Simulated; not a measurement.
input.yaml

```yaml
crystal:
  lattice:
    - [5.6324246406, 0.0, 0.0]
    - [-2.8162123203, 4.8778228237, 0.0]
    - [0.0, 0.0, 24.8519554614]
  atoms:
    - { symbol: F, position: [0.0366906239, 0.1128062703, 0.6555132252] }
    - { symbol: C, position: [0.2546266554, 0.343586374, 0.6728767513] }
    - { symbol: F, position: [0.2406918879, 0.5599853259, 0.6548272546] }
    - { symbol: F, position: [0.2573488529, 0.3459572103, 0.7266768379] }
    - { symbol: F, position: [0.4836616565, 0.3557885641, 0.6545897458] }
basis:
  ecutwfc: 420
kpoints:
  mp_grid: { grid: [4, 4, 1] }
hamiltonian:
  xc: pbe
  dispersion: d3bj
scf:
  occupations: { method: gaussian, width: 0.1 }
output:
  forces: true
  eigenvalues: true
  write_density: true
  volumetric_format: npy
efield:
  axis: 3
  dipole_correction: true
  ramp_width: 0.04
```

Command:
```bash
dft run input.yaml --threads 4 --pin off --max-ram 10240MiB --backend cpu --events-out ev --progress --plain --runs-dir out
```

Computed with DFT PBE+D3(BJ), scalar-relativistic, plane waves, PAW.

Abridged output:

```
Pseudopotentials: kind: paw
Pseudopotential: F, paw, valence charge 7, recommended cutoff 420 eV (normal)
Pseudopotential: C, paw, valence charge 4, recommended cutoff 420 eV (normal)
Functional definition: PBE
Crystal: 5 atoms, lattice volume = 682.782 Å³
Basis set: ecut = 420 eV, 13379 PW (Γ), exchange–correlation on 80×80×360 points (8 copies of the dense FFT grid, shifted against one another)
Bands: 21, of which v1, the nominal top of the filled ones, is band 16 counted from 1 (15 counted from 0)
Symmetry: 1 space group operations
Space group: P1 (ITA 1), of the structure as read, at distance tolerance 8.8e-5 Å
k-points: 10 of 16 (time reversal used)
Initial density: superposition of atomic densities (neutral atoms: chi_scale 0, normalization atom), corrected by the library's trained network
Initial wavefunctions: pseudopotential atomic-orbital guess
Functional: x = pbe(κ = 0.804, μ = 0.21951497), c = pbe(β = 0.06672455)
SCF iter   1: F=—  HF=-3482.775563 eV  |F-HF|=—  |Δ(HF+E_count)|=         —  Δρ=1.16e-3  dr2=5.30e-3  ethr=1.77e-3  p=-0.009 e·Å  D=-2.32e-3 V/Å  ΔV_dip=0.06 eV  dr2_dipole=9.88e-6  V_vac-E_F(+/−)=5.98/5.92 eV  ⟨swp⟩=7.8  Hψ=1215  notcnv=0
efield: sawtooth ramp at fractional position 0.1706 (placed from the atoms, in the widest stretch of the axis that holds none; the zero of the levels goes with the place), width 0.0400; the density the first Hamiltonian is built on has a dipole p = -0.009 e·Å; the dipole correction subtracts the counter field D = -2.32e-3 V/Å, which shifts the + side's vacuum level by +0.06 eV against the − side's; the planar-averaged density in the ramp window peaks in size at 4.8e-7 e/Å³
SCF iter   2: F=—  HF=-3482.776150 eV  |F-HF|=—  |Δ(HF+E_count)|=   5.87e-4  Δρ=5.86e-4  dr2=7.88e-4  ethr=1.66e-5  p=-0.005 e·Å  D=-1.22e-3 V/Å  ΔV_dip=0.03 eV  dr2_dipole=2.65e-7  V_vac-E_F(+/−)=5.90/5.86 eV  ⟨swp⟩=2.0  Hψ=458  notcnv=0
SCF iter   3: F=—  HF=-3482.776602 eV  |F-HF|=—  |Δ(HF+E_count)|=   4.52e-4  Δρ=2.30e-4  dr2=1.53e-4  ethr=2.46e-6  p=-0.004 e·Å  D=-1.03e-3 V/Å  ΔV_dip=0.03 eV  dr2_dipole=2.74e-7  V_vac-E_F(+/−)=5.89/5.86 eV  ⟨swp⟩=2.0  Hψ=312  notcnv=0
SCF iter   4: F=—  HF=-3482.776899 eV  |F-HF|=—  |Δ(HF+E_count)|=   2.98e-4  Δρ=8.48e-5  dr2=2.77e-5  ethr=4.78e-7  p=-0.003 e·Å  D=-8.46e-4 V/Å  ΔV_dip=0.02 eV  dr2_dipole=1.97e-8  V_vac-E_F(+/−)=5.88/5.86 eV  ⟨swp⟩=2.7  Hψ=382  notcnv=0  defer=1
SCF iter   5: F=—  HF=-3482.776962 eV  |F-HF|=—  |Δ(HF+E_count)|=   6.27e-5  Δρ=2.14e-5  dr2=2.01e-6  ethr=8.65e-8  p=-0.003 e·Å  D=-7.60e-4 V/Å  ΔV_dip=0.02 eV  dr2_dipole=2.34e-9  V_vac-E_F(+/−)=5.87/5.85 eV  ⟨swp⟩=3.0  Hψ=401  notcnv=0  defer=10
SCF iter   6: F=—  HF=-3482.776972 eV  |F-HF|=—  |Δ(HF+E_count)|=   9.72e-6  Δρ=1.31e-5  dr2=6.95e-7  ethr=6.28e-9  p=-0.003 e·Å  D=-7.15e-4 V/Å  ΔV_dip=0.02 eV  dr2_dipole=4.24e-9  V_vac-E_F(+/−)=5.87/5.85 eV  ⟨swp⟩=2.0  Hψ=323  notcnv=0  defer=10
SCF iter   7: F=-3482.776972 eV  HF=-3482.776972 eV  |F-HF|=2.82e-8  |Δ(HF+E_count)|=   1.49e-7  Δρ=3.37e-6  dr2=4.16e-8  ethr=3.13e-10  p=-0.003 e·Å  D=-7.30e-4 V/Å  ΔV_dip=0.02 eV  dr2_dipole=2.29e-11  V_vac-E_F(+/−)=5.87/5.85 eV  ⟨swp⟩=16.1  Hψ=1499  notcnv=0
SCF 1 converged in 7 iterations: F = -3482.776972 eV  dr2 = 4.16e-8
SCF converged after 7 iterations
Free energy (F): -3482.776972 eV
Harris-Foulkes:  -3482.776972 eV  (|F-HF|=2.82e-8)
Internal energy: -3482.776972 eV  (E = F + TS)
E sigma→0 (E₀):  -3482.776972 eV
Fermi energy:    -5.154910 eV
Dipole field:    D = -0.000727 V/Å  (p = -0.002743 e·Å, saw-weighted, corrected)
Work function:   Φ+ = 5.8679 eV   Φ− = 5.8498 eV
Levels:          The Fermi level and band energies are counted from a zero that moves with the ramp; work functions are not
--- Per-component energies (eV) ---
  E_band       = -550.748789
  E_kinetic    = 910.575524
  E_local      = -15225.861892  (includes V_loc(G=0)·N_el)
  E_nonlocal   = 318.320715
  E_hartree    = 7089.634804
  E_xc         = -362.762581
  E_vxc        = -462.924161  (∫ρ·V_xc dr)
  E_paw        = -900.627315  (= ΣΔE_a)
  E_vpaw       = -270.132752  (= ΣTr[D̂ρ^β])
  E_aug_tail   = 0.008190  (compensation charges beyond the density's cutoff)
  E_efield     = 0.000001  (sawtooth field / dipole correction)
  E_vefield    = -0.010251  (∫n·V_field dr)
  E_ewald      = 4688.005621
  E_disp       = -0.070040  (pairwise vdW)
  E_smearing   =  0.000000  (= −TS)
--- Forces (eV/Å), atoms counted from 1 ---
  atom   1  F      0.00222351     0.00983631    -0.00087840
  atom   2  C     -0.01383379     0.01443188     0.01741358
  atom   3  F      0.01410602    -0.02360403    -0.00051905
  atom   4  F      0.00616068    -0.00359170    -0.01939761
  atom   5  F     -0.00865541     0.00292498     0.00344009
--- Band table (eV; the first three rows and the last of 10) ---
  k-point 0: bands = ["-33.9674", "-31.0702", "-31.0680", "-31.0607", "-17.6259", "-15.1878", "-15.1846", "-15.1826", "-11.4779", "-11.4757", "-10.9756", "-10.9074", "-10.9070", "-9.7764", "-9.7310", "-9.7283", "-0.5861", "0.4451", "0.7282", "1.2314", "1.3152"]
  k-point 1: bands = ["-33.9663", "-31.0714", "-31.0690", "-31.0610", "-17.6142", "-15.1898", "-15.1783", "-15.1740", "-11.4820", "-11.4746", "-10.9685", "-10.9628", "-10.9240", "-9.7531", "-9.7379", "-9.7323", "-0.1290", "0.8206", "1.1251", "1.6178", "1.7138"]
  k-point 2: bands = ["-33.9652", "-31.0727", "-31.0699", "-31.0612", "-17.6023", "-15.1929", "-15.1699", "-15.1663", "-11.4874", "-11.4708", "-11.0252", "-10.9558", "-10.9406", "-9.7479", "-9.7366", "-9.7257", "1.0882", "1.1383", "1.9180", "1.9269", "2.3088"]
  k-point 9: bands = ["-33.9652", "-31.0728", "-31.0695", "-31.0615", "-17.6021", "-15.1930", "-15.1697", "-15.1676", "-11.4873", "-11.4685", "-11.0253", "-10.9556", "-10.9405", "-9.7485", "-9.7371", "-9.7258", "1.0879", "1.1386", "1.9167", "1.9275", "2.3085"]
```

The run converged.

The run took 2.2 s on 4 threads of Intel(R) Xeon(R) 6975P-C (Granite Rapids), on a shared host, peak memory 0.89 GiB.